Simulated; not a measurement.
# Compressing Mg$_{4}$Te$_{3}$Se: a fit and a missing row

Mg$_{4}$Te$_{3}$Se, P-4m2, a = 4.520 Å, c = 12.699 Å. The structure is a Materials Project entry; whether it is the stable form wasn't checked. The program: PBE, PAW, 420 eV, Γ-centred 6×6×2 mesh on 8 atoms, Gaussian smearing 0.02 eV; no spin polarisation. Shape and atoms are relaxed at each volume; pressure is positive in compression.

| V (Å³/atom) | P (GPa) |
| --- | --- |
| 28.539 | ? |
| 29.512 | 4.15 |
| 30.485 | 2.55 |
| 31.458 | 1.18 |
| 32.431 | 0.00 |
| 33.404 | -1.01 |
| 34.377 | -1.87 |
| 35.674 | -2.83 |

Problem. Take V0 = 32.431 Å³/atom, fit the third-order Birch–Murnaghan form to the other rows, and predict the missing pressure.

Solution. With the Eulerian strain f = ½[(V0/V)^(2/3) − 1] and y = P/[3f(1 + 2f)^(5/2)], the form is the line y = B0 + 1.5 B0 (B0′ − 4) f. Rows (f, y): 0.03245, 36.4; 0.02106, 36.4; 0.01026, 36.4; -0.00976, 36.2; -0.01905, 36.1; -0.03078, 35.9. Means f = 0.0006967, y = 36.233; Σ(Δf)² = 0.003004, ΣΔfΔy = 0.02375; the slope is their ratio. y = 36.23 + 7.906 f GPa, so B0 = 36.2 GPa and B0′ = 4 + 2 × (7.906)/(3 × 36.23) = 4.15. At V = 28.539, f = 0.04448, y = 36.58 and P = 6.04 GPa. The run gave 6.01 GPa, so the fit is 0.03 GPa too high, a small miss on the scale of the series.

Wall time of the runs with 8 atoms in the input, where recorded: PBE cell relaxation, 32 s; PBE fixed-volume relaxation (7 runs), 25 to 46 s each. They ran on 2 threads of Intel Xeon 6975P-C (Granite Rapids). Each time covers all that its run computed. The hosts were shared with other jobs. The program was a development build.
